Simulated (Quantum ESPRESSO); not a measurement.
# LaS (Fm-3m) in Quantum ESPRESSO: equation of state

How stiff is LaS in PBEsol, and what volume does it want? The cell is scaled to several volumes.

Everything below comes from runs of Quantum ESPRESSO 7.5. Logs are shortened: lines on timing, memory, paths and dates and some standing lists are left out, and cuts for length are marked.

## (1) Starting point

It takes space group Fm-3m (No. 225, cubic). Conventional cell: a = 5.854 Å, b = 5.854 Å, c = 5.854 Å, α = 90.00°, β = 90.00°, γ = 90.00°. Around La (site symmetry m-3m) lie 6 S at 2.93 Å. Around S (site symmetry m-3m) lie 6 La at 2.93 Å.

## (2) Single point, PBEsol, 23.57 Å³/atom

The input, pw.in:

```
&CONTROL
  calculation = 'scf'
  prefix = 'pwscf'
  outdir = './tmp'
  pseudo_dir = './pseudo'
  tprnfor = .true.
  tstress = .true.
  disk_io = 'nowf'
/
&SYSTEM
  ibrav = 0
  nat = 2
  ntyp = 2
  ecutwfc = 45
  ecutrho = 360
  nbnd = 15
  occupations = 'smearing'
  smearing = 'fd'
  degauss = 0.00367493
/
&ELECTRONS
  conv_thr = 4d-10
  electron_maxstep = 120
  mixing_beta = 0.5
/
ATOMIC_SPECIES
La   138.9055 la_pbesol_v1.uspp.F.UPF
S     32.0600 s_pbesol_v1.4.uspp.F.UPF
CELL_PARAMETERS angstrom
   0.0000000000    2.8672485402    2.8672485402
   2.8672485402    0.0000000000    2.8672485402
   2.8672485402    2.8672485402    0.0000000000
ATOMIC_POSITIONS crystal
La     0.0000000000    0.0000000000    0.0000000000
S      0.5000000000    0.5000000000    0.5000000000
K_POINTS automatic
8 8 8 0 0 0
```

Potentials or basis: GBRV 1.5 PBEsol.

Command:

```bash
> OMP_NUM_THREADS=1 mpirun -n 2 pw.x -nk 2 -in pw.in > pw.out
```

pw.out:

```text
This program is part of the open-source Quantum ESPRESSO suite
     for quantum simulation of materials; please cite
[... 6 lines left out ...]
     using ibrav=0 with symmetry is DISCOURAGED, use correct ibrav instead

     K-points division:     npool     =       2
     Subspace diagonalization in iterative solution of the eigenvalue problem:
     a serial algorithm will be used

     G-vector sticks info
     --------------------
     sticks:   dense  smooth     PW     G-vecs:    dense   smooth      PW
     Sum        1459     733    223                36661    12939    2229

     Using Slab Decomposition

     bravais-lattice index     =            0
     lattice parameter (alat)  =       7.6627  a.u.
     unit-cell volume          =     318.1432 (a.u.)^3
     number of atoms/cell      =            2
     number of atomic types    =            2
     number of electrons       =        17.00
     number of Kohn-Sham states=           15
     kinetic-energy cutoff     =      45.0000  Ry
     charge density cutoff     =     360.0000  Ry
     scf convergence threshold =      4.0E-10
     mixing beta               =       0.5000
     number of iterations used =            8  plain     mixing
     Exchange-correlation= SLA  PW   PSX  PSC
                           (   1   4  10   8   0   0   0)

     celldm(1)=   7.662654  celldm(2)=   0.000000  celldm(3)=   0.000000
     celldm(4)=   0.000000  celldm(5)=   0.000000  celldm(6)=   0.000000

     crystal axes: (cart. coord. in units of alat)
               a(1) = (   0.000000   0.707107   0.707107 )
               a(2) = (   0.707107   0.000000   0.707107 )
               a(3) = (   0.707107   0.707107   0.000000 )

     reciprocal axes: (cart. coord. in units 2 pi/alat)
               b(1) = ( -0.707107  0.707107  0.707107 )
               b(2) = (  0.707107 -0.707107  0.707107 )
               b(3) = (  0.707107  0.707107 -0.707107 )

     PseudoPot. # 1 for La read from file:
     la_pbesol_v1.uspp.F.UPF
     Pseudo is Ultrasoft + core correction, Zval = 11.0
     Generated by new atomic code, or converted to UPF format
     Using radial grid of  995 points,  8 beta functions with:
                l(1) =   0
                l(2) =   0
                l(3) =   1
                l(4) =   1
                l(5) =   2
                l(6) =   2
                l(7) =   3
                l(8) =   3
     Q(r) pseudized with  8 coefficients,  rinner =    1.700   1.700   1.700
                                                       1.700   1.700   1.700
                                                       1.700

     PseudoPot. # 2 for S  read from file:
     s_pbesol_v1.4.uspp.F.UPF
     Pseudo is Ultrasoft + core correction, Zval =  6.0
     Generated by new atomic code, or converted to UPF format
     Using radial grid of  907 points,  6 beta functions with:
                l(1) =   0
                l(2) =   0
                l(3) =   1
                l(4) =   1
                l(5) =   2
                l(6) =   2
     Q(r) pseudized with  8 coefficients,  rinner =    1.300   1.300   1.300
                                                       1.300   1.300

     atomic species   valence    mass     pseudopotential
     La               11.00   138.90550     La( 1.00)
     S                 6.00    32.06000     S ( 1.00)

     48 Sym. Ops., with inversion, found

   Cartesian axes

     site n.     atom                  positions (alat units)
         1        La     tau(   1) = (   0.0000000   0.0000000   0.0000000  )
         2        S      tau(   2) = (   0.7071068   0.7071068   0.7071068  )

     number of k points=    29  Fermi-Dirac smearing, width (Ry)=  0.0037
                       cart. coord. in units 2pi/alat
        k(    1) = (   0.0000000   0.0000000   0.0000000), wk =   0.0039062
        k(    2) = (   0.0883883   0.0883883  -0.0883883), wk =   0.0312500
        k(    3) = (   0.1767767   0.1767767  -0.1767767), wk =   0.0312500
        k(    4) = (   0.2651650   0.2651650  -0.2651650), wk =   0.0312500
        k(    5) = (  -0.3535534  -0.3535534   0.3535534), wk =   0.0156250
        k(    6) = (   0.1767767   0.0000000   0.0000000), wk =   0.0234375
[... 21 lines left out ...]
        k(   28) = (  -0.7071068   0.1767767  -0.0000000), wk =   0.0468750
        k(   29) = (  -0.7071068   0.3535534   0.0000000), wk =   0.0234375

     Dense  grid:    36661 G-vectors     FFT dimensions: (  48,  48,  48)

     Smooth grid:    12939 G-vectors     FFT dimensions: (  36,  36,  36)

     Initial potential from superposition of free atoms

     starting charge      16.9706, renormalised to      17.0000

     negative rho (up, down):  7.563E-02 0.000E+00
     Starting wfcs are   24 randomized atomic wfcs

     Self-consistent Calculation

     iteration #  1     ecut=    45.00 Ry     beta= 0.50
     Davidson diagonalization with overlap
     ethr =  1.00E-02,  avg # of iterations =  2.0

     Threshold (ethr) on eigenvalues was too large:
     Diagonalizing with lowered threshold

     Davidson diagonalization with overlap
     ethr =  2.49E-04,  avg # of iterations =  4.0

     negative rho (up, down):  6.290E-02 0.000E+00

     total energy              =    -126.51678746 Ry
     estimated scf accuracy    <       0.04105875 Ry

     iteration #  2     ecut=    45.00 Ry     beta= 0.50
     Davidson diagonalization with overlap
     ethr =  2.42E-04,  avg # of iterations =  2.7
[... 141 lines left out ...]
     iteration # 18     ecut=    45.00 Ry     beta= 0.50
     Davidson diagonalization with overlap
     ethr =  2.25E-11,  avg # of iterations =  2.7

     negative rho (up, down):  4.989E-02 0.000E+00

     End of self-consistent calculation

          k = 0.0000 0.0000 0.0000 (  1639 PWs)   bands (ev):

   -20.3300  -3.7543  -3.7543  -3.7543  -1.3760   9.3638   9.3638   9.3638
    12.7239  12.7239  12.7239  13.7785  13.7785  14.2591  14.4531

          k = 0.0884 0.0884-0.0884 (  1606 PWs)   bands (ev):

   -20.3150  -4.0885  -3.7645  -3.7645  -1.0034   8.8169   9.0124   9.0124
    12.6860  12.9729  12.9729  14.2155  14.2155  14.5384  15.1601

          k = 0.1768 0.1768-0.1768 (  1624 PWs)   bands (ev):
[... 6 lines left out ...]
   -20.2413  -5.1313  -3.8129  -3.8129   0.2606   6.9735   7.8826   7.8826
    13.4752  14.2562  14.2562  14.8875  14.8875  15.0472  15.1736

          k =-0.3536-0.3536 0.3536 (  1622 PWs)   bands (ev):

   -20.2258  -5.2959  -3.8227  -3.8227   0.4822   6.6600   7.7070   7.7070
    13.9610  14.4763  14.4763  14.9217  14.9217  15.0845  15.1764

          k = 0.1768 0.0000 0.0000 (  1615 PWs)   bands (ev):

   -20.3101  -4.0927  -3.8065  -3.8065  -0.9405   8.2939   9.2647   9.2647
    12.1703  13.3176  13.3176  13.9018  14.1923  14.5729  15.1660

          k = 0.2652 0.0884-0.0884 (  1617 PWs)   bands (ev):

   -20.2809  -4.5091  -3.8531  -3.8282  -0.5015   7.6771   8.8110   8.9160
    12.0797  13.8124  13.9202  14.3728  14.5874  14.8392  15.1581

          k = 0.3536 0.1768-0.1768 (  1614 PWs)   bands (ev):
[... 11 lines left out ...]
   -20.2264  -5.1394  -3.9590  -3.8243   0.2229   6.9568   7.7776   8.1916
    13.5749  14.2316  14.3750  14.8002  14.9185  15.0664  15.1304

          k =-0.0884-0.2652 0.2652 (  1618 PWs)   bands (ev):

   -20.2562  -4.8394  -3.9424  -3.7774  -0.0923   7.3352   7.9651   8.7035
    12.9115  13.6182  14.3726  14.5604  14.8845  14.9790  15.1360

          k = 0.0000-0.1768 0.1768 (  1608 PWs)   bands (ev):

   -20.2929  -4.4076  -3.8635  -3.7524  -0.5992   8.0590   8.4371   9.1225
    12.6073  13.0913  13.7677  14.1367  14.7150  14.7697  15.1510

          k = 0.3536 0.0000 0.0000 (  1612 PWs)   bands (ev):

   -20.2622  -4.5154  -3.9305  -3.9305  -0.5913   7.5666   9.2066   9.2066
    11.3229  14.2212  14.3633  14.3633  14.4626  14.8926  15.1880

          k = 0.4419 0.0884-0.0884 (  1626 PWs)   bands (ev):

   -20.2331  -4.7193  -4.0043  -3.9765  -0.5478   7.7390   8.8436   8.9611
    11.4010  14.5548  14.5730  14.6561  14.6815  15.0040  15.1418

          k =-0.1768-0.5303 0.5303 (  1623 PWs)   bands (ev):

   -20.2106  -4.8881  -4.1392  -3.9658  -0.3630   7.8218   8.4371   8.4622
    12.1708  14.4893  14.6017  14.7812  14.8258  15.0628  15.1027

          k =-0.0884-0.4419 0.4419 (  1615 PWs)   bands (ev):

   -20.2081  -4.9415  -4.2373  -3.9041  -0.1314   7.3959   8.0398   8.6691
    13.3401  13.9715  14.3707  14.7424  14.8969  15.0726  15.0915

          k = 0.0000-0.3536 0.3536 (  1624 PWs)   bands (ev):

   -20.2271  -4.9218  -4.1581  -3.8258  -0.0079   7.1616   7.8518   8.8429
    13.3228  13.9523  14.3068  14.5740  14.9176  15.0457  15.1003

          k = 0.5303-0.0000 0.0000 (  1624 PWs)   bands (ev):

   -20.2148  -4.6479  -4.0518  -4.0518  -0.9729   8.3362   9.3054   9.3054
    10.7214  14.5767  14.6395  14.7909  14.7909  15.0315  15.2143

          k =-0.0884-0.6187 0.6187 (  1632 PWs)   bands (ev):

   -20.1998  -4.6366  -4.2132  -4.0623  -0.9982   8.7586   8.9719   9.0874
    11.0386  14.6396  14.6804  14.8400  14.8445  15.0609  15.1192

          k = 0.0000-0.5303 0.5303 (  1624 PWs)   bands (ev):

   -20.1970  -4.5955  -4.4860  -4.0024  -0.6261   8.1304   8.5501   8.9561
    12.0256  14.3805  14.5682  14.7994  14.8712  15.0691  15.0873

          k =-0.7071 0.0000 0.0000 (  1604 PWs)   bands (ev):

   -20.1953  -4.6286  -4.1012  -4.1012  -1.2937   9.0977   9.3825   9.3825
    10.5098  14.7134  14.7352  14.8840  14.8840  15.0673  15.4529

          k = 0.3536 0.1768 0.0000 (  1632 PWs)   bands (ev):

   -20.2517  -4.7286  -3.9985  -3.8428  -0.2973   7.4362   8.3394   9.0001
    12.0725  14.1465  14.3954  14.4762  14.7909  14.9685  15.1268

          k =-0.2652-0.4419 0.6187 (  1623 PWs)   bands (ev):

   -20.2223  -4.9353  -4.0919  -3.8985  -0.1265   7.3753   8.0351   8.6886
    12.6512  14.3692  14.4701  14.6726  14.8745  15.0514  15.0943

          k =-0.1768-0.3536 0.5303 (  1614 PWs)   bands (ev):
[... 6 lines left out ...]
   -20.2112  -4.7286  -4.1299  -4.0570  -0.6413   8.1163   8.5581   9.0354
    11.5817  14.5207  14.6452  14.7346  14.8240  15.0486  15.0910

          k =-0.0884-0.4419 0.6187 (  1621 PWs)   bands (ev):

   -20.1989  -4.6986  -4.3078  -4.0958  -0.5193   7.8479   8.7111   8.8003
    12.3800  13.9959  14.7150  14.7888  14.8619  15.0550  15.0661

          k = 0.0000-0.3536 0.5303 (  1633 PWs)   bands (ev):

   -20.2035  -4.7908  -4.3120  -4.0056  -0.3063   7.5410   8.3138   8.8831
    13.2258  13.5205  14.6184  14.7208  14.8853  15.0592  15.0671

          k =-0.7071 0.1768-0.0000 (  1628 PWs)   bands (ev):

   -20.1947  -4.5558  -4.2709  -4.1833  -0.9239   8.5050   9.0235   9.0785
    11.4169  14.4260  14.7504  14.8531  14.8615  15.0643  15.0671

          k =-0.7071 0.3536 0.0000 (  1628 PWs)   bands (ev):

   -20.1941  -4.4146  -4.3742  -4.3742  -0.5583   7.7605   8.9344   8.9344
    13.1099  13.1099  14.8063  14.8063  14.8549  15.0092  15.0613

     the Fermi energy is    12.5633 ev

!    total energy              =    -126.52724622 Ry
     estimated scf accuracy    <          7.5E-11 Ry
     smearing contrib. (-TS)   =      -0.00074483 Ry
     internal energy E=F+TS    =    -126.52650139 Ry

     The total energy is F=E-TS. E is the sum of the following terms:
     one-electron contribution =       2.63534031 Ry
     hartree contribution      =       8.02886984 Ry
     xc contribution           =     -57.49174880 Ry
     ewald contribution        =     -79.69896274 Ry

     convergence has been achieved in  18 iterations

     negative rho (up, down):  4.989E-02 0.000E+00

     Forces acting on atoms (cartesian axes, Ry/au):

     atom    1 type  1   force =     0.00000000    0.00000000   -0.00000000
     atom    2 type  2   force =    -0.00000000   -0.00000000    0.00000000

     Total force =     0.000000     Total SCF correction =     0.000000

     Computing stress (Cartesian axis) and pressure

     negative rho (up, down):  4.989E-02 0.000E+00
          total   stress  (Ry/bohr**3)                   (kbar)     P=       36.91
   0.00025090   0.00000000   0.00000000           36.91        0.00        0.00
   0.00000000   0.00025090   0.00000000            0.00       36.91        0.00
   0.00000000   0.00000000   0.00025090            0.00        0.00       36.91

=------------------------------------------------------------------------------=
   JOB DONE.
=------------------------------------------------------------------------------=
```

It took 25 s on 2 MPI ranks of Arm Neoverse V2, shared host; peak memory 0.46 GiB.

Results:

```
Free energy            : -1721.4909 eV
Pressure               : 3.7 GPa
Band gap on the k mesh : none (metal or under the smearing width)
```

## (3) Single point, PBEsol, 24.07 Å³/atom

Edit pw.in of step 2 so:

```diff
@@ -29,5 +29,5 @@
 CELL_PARAMETERS angstrom
-   0.0000000000    2.8672485402    2.8672485402
-   2.8672485402    0.0000000000    2.8672485402
-   2.8672485402    2.8672485402    0.0000000000
+   0.0000000000    2.8874410966    2.8874410966
+   2.8874410966    0.0000000000    2.8874410966
+   2.8874410966    2.8874410966    0.0000000000
 ATOMIC_POSITIONS crystal
```

Potentials or basis: GBRV 1.5 PBEsol.

Command:

```bash
> OMP_NUM_THREADS=1 mpirun -n 2 pw.x -nk 2 -in pw.in > pw.out
```

It took 33 s on 2 MPI ranks of Arm Neoverse V2, shared host; peak memory 0.48 GiB.

It converged, with:

* Free energy: -1721.5072 eV
* Pressure: 1.6 GPa
* Band gap on the k mesh: none (metal or under the smearing width)

## (4) Single point, PBEsol, 24.58 Å³/atom

Edit pw.in of step 3 so:

```diff
@@ -29,5 +29,5 @@
 CELL_PARAMETERS angstrom
-   0.0000000000    2.8874410966    2.8874410966
-   2.8874410966    0.0000000000    2.8874410966
-   2.8874410966    2.8874410966    0.0000000000
+   0.0000000000    2.9073551128    2.9073551128
+   2.9073551128    0.0000000000    2.9073551128
+   2.9073551128    2.9073551128    0.0000000000
 ATOMIC_POSITIONS crystal
```

Command:

```bash
> OMP_NUM_THREADS=1 mpirun -n 2 pw.x -nk 2 -in pw.in > pw.out
```

It took 37 s on 2 MPI ranks of Arm Neoverse V2, shared host; peak memory 0.48 GiB.

The run converged. Its results:

| Quantity | Value |
| --- | --- |
| Free energy | -1721.5109 eV |
| Pressure | -0.4 GPa |
| Band gap on the k mesh | none (metal or under the smearing width) |

## (5) Single point, PBEsol, 25.08 Å³/atom

Edit pw.in of step 4 so:

```diff
@@ -29,5 +29,5 @@
 CELL_PARAMETERS angstrom
-   0.0000000000    2.9073551128    2.9073551128
-   2.9073551128    0.0000000000    2.9073551128
-   2.9073551128    2.9073551128    0.0000000000
+   0.0000000000    2.9270000000    2.9270000000
+   2.9270000000    0.0000000000    2.9270000000
+   2.9270000000    2.9270000000    0.0000000000
 ATOMIC_POSITIONS crystal
```

Command:

```bash
> OMP_NUM_THREADS=1 mpirun -n 2 pw.x -nk 2 -in pw.in > pw.out
```

Wall time 23 s (2 MPI ranks of Arm Neoverse V2, shared host); peak memory 0.48 GiB.

It converged, with:

```yaml
Free_energy: -1721.5033 eV
Pressure: -2.1 GPa
Band_gap_on_the_k_mesh: none (metal or under the smearing width)
```

## (6) Single point, PBEsol, 25.58 Å³/atom

Edit pw.in of step 5 so:

```diff
@@ -29,5 +29,5 @@
 CELL_PARAMETERS angstrom
-   0.0000000000    2.9270000000    2.9270000000
-   2.9270000000    0.0000000000    2.9270000000
-   2.9270000000    2.9270000000    0.0000000000
+   0.0000000000    2.9463846709    2.9463846709
+   2.9463846709    0.0000000000    2.9463846709
+   2.9463846709    2.9463846709    0.0000000000
 ATOMIC_POSITIONS crystal
```

Potentials or basis: GBRV 1.5 PBEsol.

Command:

```bash
> OMP_NUM_THREADS=1 mpirun -n 2 pw.x -nk 2 -in pw.in > pw.out
```

Run time: 26 s. Hardware: 2 MPI ranks of Arm Neoverse V2, shared host; peak memory 0.5 GiB.

The run converged. Its results:

- Free energy: -1721.4856 eV
- Pressure: -3.6 GPa
- Band gap on the k mesh: none (metal or under the smearing width)

## (7) Single point, PBEsol, 26.08 Å³/atom

Edit pw.in of step 6 so:

```diff
@@ -29,5 +29,5 @@
 CELL_PARAMETERS angstrom
-   0.0000000000    2.9463846709    2.9463846709
-   2.9463846709    0.0000000000    2.9463846709
-   2.9463846709    2.9463846709    0.0000000000
+   0.0000000000    2.9655175750    2.9655175750
+   2.9655175750    0.0000000000    2.9655175750
+   2.9655175750    2.9655175750    0.0000000000
 ATOMIC_POSITIONS crystal
```

Command:

```bash
> OMP_NUM_THREADS=1 mpirun -n 2 pw.x -nk 2 -in pw.in > pw.out
```

It took 34 s on 2 MPI ranks of Arm Neoverse V2, shared host; peak memory 0.5 GiB.

It converged, with:

* Free energy: -1721.4589 eV
* Pressure: -4.9 GPa
* Band gap on the k mesh: none (metal or under the smearing width)

## (8) Single point, PBEsol, 26.58 Å³/atom

Edit pw.in of step 7 so:

```diff
@@ -29,5 +29,5 @@
 CELL_PARAMETERS angstrom
-   0.0000000000    2.9655175750    2.9655175750
-   2.9655175750    0.0000000000    2.9655175750
-   2.9655175750    2.9655175750    0.0000000000
+   0.0000000000    2.9844067312    2.9844067312
+   2.9844067312    0.0000000000    2.9844067312
+   2.9844067312    2.9844067312    0.0000000000
 ATOMIC_POSITIONS crystal
```

Command:

```bash
> OMP_NUM_THREADS=1 mpirun -n 2 pw.x -nk 2 -in pw.in > pw.out
```

It took 25 s on 2 MPI ranks of Arm Neoverse V2, shared host; peak memory 0.5 GiB.

Results (log left out):

- Free energy: -1721.4242 eV
- Pressure: -6.1 GPa
- Band gap on the k mesh: none (metal or under the smearing width)

## (9) Equation of state, PBEsol

Potentials or basis: GBRV 1.5 PBEsol.

No new run: the results of the series are fitted here.

What came out:

```yaml
Equilibrium_volume: 24.48 Å³/atom
Bulk_modulus: 90 GPa
Pressure_derivative_of_the_bulk_modulus: 4.5
```

Energy against volume, from the lowest point:
```tsv
volume (Å³/atom)	energy (meV/atom)
23.572	10.01
24.074	1.85
24.575	0.00
25.077	3.80
25.578	12.65
26.080	26.00
26.581	43.37
```
